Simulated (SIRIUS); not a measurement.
# AlP (F-43m) in SIRIUS: settings compared, part 2 of 4

SIRIUS 7.12.0. Earlier steps stand in the parts before.

## (3) Equation of state, BLYP, 19.44 Å³/atom (volume scaled by 0.96)

Input file sirius.json:

```json
{
  "control": {
    "processing_unit": "cpu",
    "std_evp_solver_name": "lapack",
    "gen_evp_solver_name": "lapack",
    "verbosity": 2,
    "print_forces": false,
    "ortho_rf": true,
    "use_second_variation": true,
    "rmt_max": 3.0,
    "num_bands_to_print": 19,
    "save_wf": true
  },
  "parameters": {
    "electronic_structure_method": "full_potential_lapwlo",
    "xc_functionals": ["XC_GGA_X_B88", "XC_GGA_C_LYP"],
    "core_relativity": "dirac",
    "valence_relativity": "iora",
    "num_fv_states": 19,
    "smearing": "fermi_dirac",
    "smearing_width": 0.0018374661,
    "pw_cutoff": 20,
    "gk_cutoff": 3.63,
    "lmax_apw": 10,
    "lmax_rho": 8,
    "lmax_pot": 8,
    "num_mag_dims": 0,
    "auto_rmt": 0,
    "ngridk": [8, 8, 8],
    "shiftk": [0, 0, 0],
    "num_dft_iter": 80,
    "energy_tol": 1e-07,
    "density_tol": 1e-05,
    "use_symmetry": true
  },
  "settings": {"tol_ne": 1e-10},
  "iterative_solver": {"type": "exact"},
  "mixer": {"type": "anderson", "beta": 0.5, "max_history": 8},
  "unit_cell": {
    "lattice_vectors": [[0.0, 5.0808393635, 5.0808393635], [5.0808393635, 0.0, 5.0808393635], [5.0808393635, 5.0808393635, 0.0]],
    "atom_types": ["Al", "P"],
    "atom_files": {"Al": "Al.json", "P": "P.json"},
    "atoms": {"Al": [[0.0, 0.0, 0.0]], "P": [[0.75, 0.75, 0.75]]}
  }
}
```

Input file Al.json:

```json
{
  "name": "aluminium",
  "symbol": "Al",
  "number": 13,
  "mass": 26.9815386,
  "rmin": 1e-06,
  "rmt": 2.15,
  "nrmt": 800,
  "rinf": 20.43,
  "core": "1s",
  "valence": [
    {"basis": [{"enu": -0.02, "dme": 0, "n": 0, "auto": 0}, {"enu": -0.02, "dme": 1, "n": 0, "auto": 0}]},
    {"l": 0, "n": 1, "basis": [{"enu": 0.0373, "dme": 0, "n": 0, "auto": 0}]},
    {"l": 1, "n": 2, "basis": [{"enu": 0.08, "dme": 0, "n": 0, "auto": 0}]},
    {"l": 2, "n": 3, "basis": [{"enu": 0.08, "dme": 0, "n": 0, "auto": 0}]},
    {"l": 3, "n": 4, "basis": [{"enu": 0.08, "dme": 0, "n": 0, "auto": 0}]}
  ],
  "lo": [
    {
      "l": 0,
      "basis": [{"enu": 0.0373, "dme": 0, "n": 0, "auto": 0}, {"enu": 0.0373, "dme": 1, "n": 0, "auto": 0}]
    },
    {
      "l": 0,
      "basis": [{"enu": -3.765, "dme": 0, "n": 2, "auto": 1}, {"enu": -3.765, "dme": 1, "n": 2, "auto": 1}]
    },
    {
      "l": 0,
      "basis": [{"enu": -3.765, "dme": 1, "n": 2, "auto": 1}, {"enu": 0.0373, "dme": 0, "n": 0, "auto": 0}]
    },
    {
      "l": 0,
      "basis": [{"enu": 0.0373, "dme": 0, "n": 0, "auto": 0}, {"enu": 3.4987, "dme": 0, "n": 0, "auto": 0}]
    },
    {"l": 1, "basis": [{"enu": 0.08, "dme": 0, "n": 0, "auto": 0}, {"enu": 0.08, "dme": 1, "n": 0, "auto": 0}]},
    {
      "l": 1,
      "basis": [{"enu": -2.3797, "dme": 0, "n": 2, "auto": 1}, {"enu": -2.3797, "dme": 1, "n": 2, "auto": 1}]
    },
    {
      "l": 1,
      "basis": [{"enu": -2.3797, "dme": 1, "n": 2, "auto": 1}, {"enu": 0.08, "dme": 0, "n": 0, "auto": 0}]
    },
    {"l": 1, "basis": [{"enu": 0.08, "dme": 0, "n": 0, "auto": 0}, {"enu": 4.0605, "dme": 0, "n": 0, "auto": 0}]},
    {"l": 2, "basis": [{"enu": 0.08, "dme": 0, "n": 0, "auto": 0}, {"enu": 0.08, "dme": 1, "n": 0, "auto": 0}]},
    {"l": 2, "basis": [{"enu": 0.08, "dme": 1, "n": 0, "auto": 0}, {"enu": 0.08, "dme": 2, "n": 0, "auto": 0}]},
    {"l": 2, "basis": [{"enu": 0.08, "dme": 0, "n": 0, "auto": 0}, {"enu": 3.4548, "dme": 0, "n": 0, "auto": 0}]},
    {"l": 3, "basis": [{"enu": 0.08, "dme": 0, "n": 0, "auto": 0}, {"enu": 0.08, "dme": 1, "n": 0, "auto": 0}]}
  ],
  "free_atom": [... radial grid and density of the free atom, the start of the SCF ...]
}
```

Input file P.json:

```json
{
  "name": "phosphorus",
  "symbol": "P",
  "number": 15,
  "mass": 30.973762,
  "rmin": 1e-06,
  "rmt": 2.15,
  "nrmt": 800,
  "rinf": 15.16,
  "core": "1s",
  "valence": [
    {"basis": [{"enu": -0.02, "dme": 0, "n": 0, "auto": 0}, {"enu": -0.02, "dme": 1, "n": 0, "auto": 0}]},
    {"l": 0, "n": 1, "basis": [{"enu": -0.0245, "dme": 0, "n": 0, "auto": 0}]},
    {"l": 1, "n": 2, "basis": [{"enu": 0.08, "dme": 0, "n": 0, "auto": 0}]},
    {"l": 2, "n": 3, "basis": [{"enu": 0.08, "dme": 0, "n": 0, "auto": 0}]},
    {"l": 3, "n": 4, "basis": [{"enu": 0.08, "dme": 0, "n": 0, "auto": 0}]}
  ],
  "lo": [
    {
      "l": 0,
      "basis": [{"enu": -0.0245, "dme": 0, "n": 0, "auto": 0}, {"enu": -0.0245, "dme": 1, "n": 0, "auto": 0}]
    },
    {
      "l": 0,
      "basis": [{"enu": -0.0245, "dme": 1, "n": 0, "auto": 0}, {"enu": -0.0245, "dme": 2, "n": 0, "auto": 0}]
    },
    {
      "l": 0,
      "basis": [{"enu": -6.0706, "dme": 0, "n": 2, "auto": 1}, {"enu": -6.0706, "dme": 1, "n": 2, "auto": 1}]
    },
    {
      "l": 0,
      "basis": [{"enu": -0.0245, "dme": 0, "n": 0, "auto": 0}, {"enu": 2.5715, "dme": 0, "n": 0, "auto": 0}]
    },
    {"l": 1, "basis": [{"enu": 0.08, "dme": 0, "n": 0, "auto": 0}, {"enu": 0.08, "dme": 1, "n": 0, "auto": 0}]},
    {
      "l": 1,
      "basis": [{"enu": -4.2888, "dme": 0, "n": 2, "auto": 1}, {"enu": -4.2888, "dme": 1, "n": 2, "auto": 1}]
    },
    {
      "l": 1,
      "basis": [{"enu": -4.2888, "dme": 1, "n": 2, "auto": 1}, {"enu": 0.08, "dme": 0, "n": 0, "auto": 0}]
    },
    {"l": 1, "basis": [{"enu": 0.08, "dme": 0, "n": 0, "auto": 0}, {"enu": 4.0605, "dme": 0, "n": 0, "auto": 0}]},
    {"l": 2, "basis": [{"enu": 0.08, "dme": 0, "n": 0, "auto": 0}, {"enu": 0.08, "dme": 1, "n": 0, "auto": 0}]},
    {"l": 2, "basis": [{"enu": 0.08, "dme": 1, "n": 0, "auto": 0}, {"enu": 0.08, "dme": 2, "n": 0, "auto": 0}]},
    {"l": 2, "basis": [{"enu": 0.08, "dme": 0, "n": 0, "auto": 0}, {"enu": 3.4548, "dme": 0, "n": 0, "auto": 0}]},
    {"l": 3, "basis": [{"enu": 0.08, "dme": 0, "n": 0, "auto": 0}, {"enu": 0.08, "dme": 1, "n": 0, "auto": 0}]}
  ],
  "free_atom": [... radial grid and density of the free atom, the start of the SCF ...]
}
```

Input file sirius_start.json:

```json
{
  "control": {
    "processing_unit": "cpu",
    "std_evp_solver_name": "lapack",
    "gen_evp_solver_name": "lapack",
    "verbosity": 1,
    "print_forces": false,
    "ortho_rf": true,
    "use_second_variation": true,
    "rmt_max": 3.0,
    "num_bands_to_print": 19,
    "save_wf": false
  },
  "parameters": {
    "electronic_structure_method": "full_potential_lapwlo",
    "xc_functionals": ["XC_LDA_X", "XC_LDA_C_PW"],
    "core_relativity": "dirac",
    "valence_relativity": "iora",
    "num_fv_states": 19,
    "smearing": "fermi_dirac",
    "smearing_width": 0.0055123983,
    "pw_cutoff": 20,
    "gk_cutoff": 2.9,
    "lmax_apw": 10,
    "lmax_rho": 8,
    "lmax_pot": 8,
    "num_mag_dims": 0,
    "auto_rmt": 0,
    "ngridk": [3, 3, 3],
    "shiftk": [0, 0, 0],
    "num_dft_iter": 30,
    "energy_tol": 0.01,
    "density_tol": 0.05,
    "use_symmetry": true
  },
  "settings": {"tol_ne": 1e-10},
  "iterative_solver": {"type": "exact"},
  "mixer": {"type": "anderson", "beta": 0.5, "max_history": 8},
  "unit_cell": {
    "lattice_vectors": [[0.0, 5.0808393635, 5.0808393635], [5.0808393635, 0.0, 5.0808393635], [5.0808393635, 5.0808393635, 0.0]],
    "atom_types": ["Al", "P"],
    "atom_files": {"Al": "Al.json", "P": "P.json"},
    "atoms": {"Al": [[0.0, 0.0, 0.0]], "P": [[0.75, 0.75, 0.75]]}
  }
}
```

Potentials or basis: all-electron FP-LAPW, apw+lo standard.

Run with:

```console
$ OMP_NUM_THREADS=1 sirius.scf --input=sirius_start.json --output=start.json
$ OMP_NUM_THREADS=1 sirius.scf --input=sirius.json --output=output.json --task=1
```

Wall time 28 s (1 thread of Arm Neoverse V2, shared host); peak memory 0.4 GiB.

Results (log left out):

| Item | Value |
| --- | --- |
| Free energy | -15925.1842 eV |
| Band gap on the k mesh | 1.76 eV, indirect (least direct gap 3.79 eV) |
| All electrons inside the program's atomic spheres | P 13.42; Al 11.24 (radii Al 2.15, P 2.15 bohr) |

## (4) Equation of state, BLYP, 19.84 Å³/atom (volume scaled by 0.98)

sirius.json, as its differences from that of step 3:

```diff
@@ -39,3 +39,3 @@
   "unit_cell": {
-    "lattice_vectors": [[0.0, 5.0808393635, 5.0808393635], [5.0808393635, 0.0, 5.0808393635], [5.0808393635, 5.0808393635, 0.0]],
+    "lattice_vectors": [[0.0, 5.1158807423, 5.1158807423], [5.1158807423, 0.0, 5.1158807423], [5.1158807423, 5.1158807423, 0.0]],
     "atom_types": ["Al", "P"],
```

Input file Al.json:

```json
{
  "name": "aluminium",
  "symbol": "Al",
  "number": 13,
  "mass": 26.9815386,
  "rmin": 1e-06,
  "rmt": 2.15,
  "nrmt": 800,
  "rinf": 20.43,
  "core": "1s",
  "valence": [
    {"basis": [{"enu": -0.03, "dme": 0, "n": 0, "auto": 0}, {"enu": -0.03, "dme": 1, "n": 0, "auto": 0}]},
    {"l": 0, "n": 1, "basis": [{"enu": 0.0273, "dme": 0, "n": 0, "auto": 0}]},
    {"l": 1, "n": 2, "basis": [{"enu": 0.07, "dme": 0, "n": 0, "auto": 0}]},
    {"l": 2, "n": 3, "basis": [{"enu": 0.07, "dme": 0, "n": 0, "auto": 0}]},
    {"l": 3, "n": 4, "basis": [{"enu": 0.07, "dme": 0, "n": 0, "auto": 0}]}
  ],
  "lo": [
    {
      "l": 0,
      "basis": [{"enu": 0.0273, "dme": 0, "n": 0, "auto": 0}, {"enu": 0.0273, "dme": 1, "n": 0, "auto": 0}]
    },
    {
      "l": 0,
      "basis": [{"enu": -3.775, "dme": 0, "n": 2, "auto": 1}, {"enu": -3.775, "dme": 1, "n": 2, "auto": 1}]
    },
    {
      "l": 0,
      "basis": [{"enu": -3.775, "dme": 1, "n": 2, "auto": 1}, {"enu": 0.0273, "dme": 0, "n": 0, "auto": 0}]
    },
    {
      "l": 0,
      "basis": [{"enu": 0.0273, "dme": 0, "n": 0, "auto": 0}, {"enu": 3.4887, "dme": 0, "n": 0, "auto": 0}]
    },
    {"l": 1, "basis": [{"enu": 0.07, "dme": 0, "n": 0, "auto": 0}, {"enu": 0.07, "dme": 1, "n": 0, "auto": 0}]},
    {
      "l": 1,
      "basis": [{"enu": -2.3897, "dme": 0, "n": 2, "auto": 1}, {"enu": -2.3897, "dme": 1, "n": 2, "auto": 1}]
    },
    {
      "l": 1,
      "basis": [{"enu": -2.3897, "dme": 1, "n": 2, "auto": 1}, {"enu": 0.07, "dme": 0, "n": 0, "auto": 0}]
    },
    {"l": 1, "basis": [{"enu": 0.07, "dme": 0, "n": 0, "auto": 0}, {"enu": 4.0505, "dme": 0, "n": 0, "auto": 0}]},
    {"l": 2, "basis": [{"enu": 0.07, "dme": 0, "n": 0, "auto": 0}, {"enu": 0.07, "dme": 1, "n": 0, "auto": 0}]},
    {"l": 2, "basis": [{"enu": 0.07, "dme": 1, "n": 0, "auto": 0}, {"enu": 0.07, "dme": 2, "n": 0, "auto": 0}]},
    {"l": 2, "basis": [{"enu": 0.07, "dme": 0, "n": 0, "auto": 0}, {"enu": 3.4448, "dme": 0, "n": 0, "auto": 0}]},
    {"l": 3, "basis": [{"enu": 0.07, "dme": 0, "n": 0, "auto": 0}, {"enu": 0.07, "dme": 1, "n": 0, "auto": 0}]}
  ],
  "free_atom": [... radial grid and density of the free atom, the start of the SCF ...]
}
```

Input file P.json:

```json
{
  "name": "phosphorus",
  "symbol": "P",
  "number": 15,
  "mass": 30.973762,
  "rmin": 1e-06,
  "rmt": 2.15,
  "nrmt": 800,
  "rinf": 15.16,
  "core": "1s",
  "valence": [
    {"basis": [{"enu": -0.03, "dme": 0, "n": 0, "auto": 0}, {"enu": -0.03, "dme": 1, "n": 0, "auto": 0}]},
    {"l": 0, "n": 1, "basis": [{"enu": -0.0345, "dme": 0, "n": 0, "auto": 0}]},
    {"l": 1, "n": 2, "basis": [{"enu": 0.07, "dme": 0, "n": 0, "auto": 0}]},
    {"l": 2, "n": 3, "basis": [{"enu": 0.07, "dme": 0, "n": 0, "auto": 0}]},
    {"l": 3, "n": 4, "basis": [{"enu": 0.07, "dme": 0, "n": 0, "auto": 0}]}
  ],
  "lo": [
    {
      "l": 0,
      "basis": [{"enu": -0.0345, "dme": 0, "n": 0, "auto": 0}, {"enu": -0.0345, "dme": 1, "n": 0, "auto": 0}]
    },
    {
      "l": 0,
      "basis": [{"enu": -0.0345, "dme": 1, "n": 0, "auto": 0}, {"enu": -0.0345, "dme": 2, "n": 0, "auto": 0}]
    },
    {
      "l": 0,
      "basis": [{"enu": -6.0806, "dme": 0, "n": 2, "auto": 1}, {"enu": -6.0806, "dme": 1, "n": 2, "auto": 1}]
    },
    {
      "l": 0,
      "basis": [{"enu": -0.0345, "dme": 0, "n": 0, "auto": 0}, {"enu": 2.5615, "dme": 0, "n": 0, "auto": 0}]
    },
    {"l": 1, "basis": [{"enu": 0.07, "dme": 0, "n": 0, "auto": 0}, {"enu": 0.07, "dme": 1, "n": 0, "auto": 0}]},
    {
      "l": 1,
      "basis": [{"enu": -4.2988, "dme": 0, "n": 2, "auto": 1}, {"enu": -4.2988, "dme": 1, "n": 2, "auto": 1}]
    },
    {
      "l": 1,
      "basis": [{"enu": -4.2988, "dme": 1, "n": 2, "auto": 1}, {"enu": 0.07, "dme": 0, "n": 0, "auto": 0}]
    },
    {"l": 1, "basis": [{"enu": 0.07, "dme": 0, "n": 0, "auto": 0}, {"enu": 4.0505, "dme": 0, "n": 0, "auto": 0}]},
    {"l": 2, "basis": [{"enu": 0.07, "dme": 0, "n": 0, "auto": 0}, {"enu": 0.07, "dme": 1, "n": 0, "auto": 0}]},
    {"l": 2, "basis": [{"enu": 0.07, "dme": 1, "n": 0, "auto": 0}, {"enu": 0.07, "dme": 2, "n": 0, "auto": 0}]},
    {"l": 2, "basis": [{"enu": 0.07, "dme": 0, "n": 0, "auto": 0}, {"enu": 3.4448, "dme": 0, "n": 0, "auto": 0}]},
    {"l": 3, "basis": [{"enu": 0.07, "dme": 0, "n": 0, "auto": 0}, {"enu": 0.07, "dme": 1, "n": 0, "auto": 0}]}
  ],
  "free_atom": [... radial grid and density of the free atom, the start of the SCF ...]
}
```

sirius_start.json, as its differences from that of step 3:

```diff
@@ -39,3 +39,3 @@
   "unit_cell": {
-    "lattice_vectors": [[0.0, 5.0808393635, 5.0808393635], [5.0808393635, 0.0, 5.0808393635], [5.0808393635, 5.0808393635, 0.0]],
+    "lattice_vectors": [[0.0, 5.1158807423, 5.1158807423], [5.1158807423, 0.0, 5.1158807423], [5.1158807423, 5.1158807423, 0.0]],
     "atom_types": ["Al", "P"],
```

Run with:

```console
$ OMP_NUM_THREADS=1 sirius.scf --input=sirius_start.json --output=start.json
$ OMP_NUM_THREADS=1 sirius.scf --input=sirius.json --output=output.json --task=1
```

Run time: 29 s. Hardware: 1 thread of Arm Neoverse V2, shared host; peak memory 0.41 GiB.

Results (log left out):

| Quantity | Value |
| --- | --- |
| Free energy | -15925.2261 eV |
| Band gap on the k mesh | 1.80 eV, indirect (least direct gap 3.60 eV) |
| All electrons inside the program's atomic spheres | P 13.40; Al 11.22 (radii Al 2.15, P 2.15 bohr) |

## (5) Equation of state, BLYP, 20.25 Å³/atom

sirius.json, as its differences from that of step 4:

```diff
@@ -39,3 +39,3 @@
   "unit_cell": {
-    "lattice_vectors": [[0.0, 5.1158807423, 5.1158807423], [5.1158807423, 0.0, 5.1158807423], [5.1158807423, 5.1158807423, 0.0]],
+    "lattice_vectors": [[0.0, 5.1504485527, 5.1504485527], [5.1504485527, 0.0, 5.1504485527], [5.1504485527, 5.1504485527, 0.0]],
     "atom_types": ["Al", "P"],
```

Al.json is that of step 4.

P.json is that of step 4.

sirius_start.json, as its differences from that of step 4:

```diff
@@ -39,3 +39,3 @@
   "unit_cell": {
-    "lattice_vectors": [[0.0, 5.1158807423, 5.1158807423], [5.1158807423, 0.0, 5.1158807423], [5.1158807423, 5.1158807423, 0.0]],
+    "lattice_vectors": [[0.0, 5.1504485527, 5.1504485527], [5.1504485527, 0.0, 5.1504485527], [5.1504485527, 5.1504485527, 0.0]],
     "atom_types": ["Al", "P"],
```

Run with:

```console
$ OMP_NUM_THREADS=1 sirius.scf --input=sirius_start.json --output=start.json
$ OMP_NUM_THREADS=1 sirius.scf --input=sirius.json --output=output.json --task=1
```

Run time: 29 s. Hardware: 1 thread of Arm Neoverse V2, shared host; peak memory 0.41 GiB.

Results (log left out):

* Free energy: -15925.2572 eV
* Band gap on the k mesh: 1.83 eV, indirect (least direct gap 3.42 eV)
* All electrons inside the program's atomic spheres: P 13.38; Al 11.20 (radii Al 2.15, P 2.15 bohr)

(Continued in part 3 of 4.)
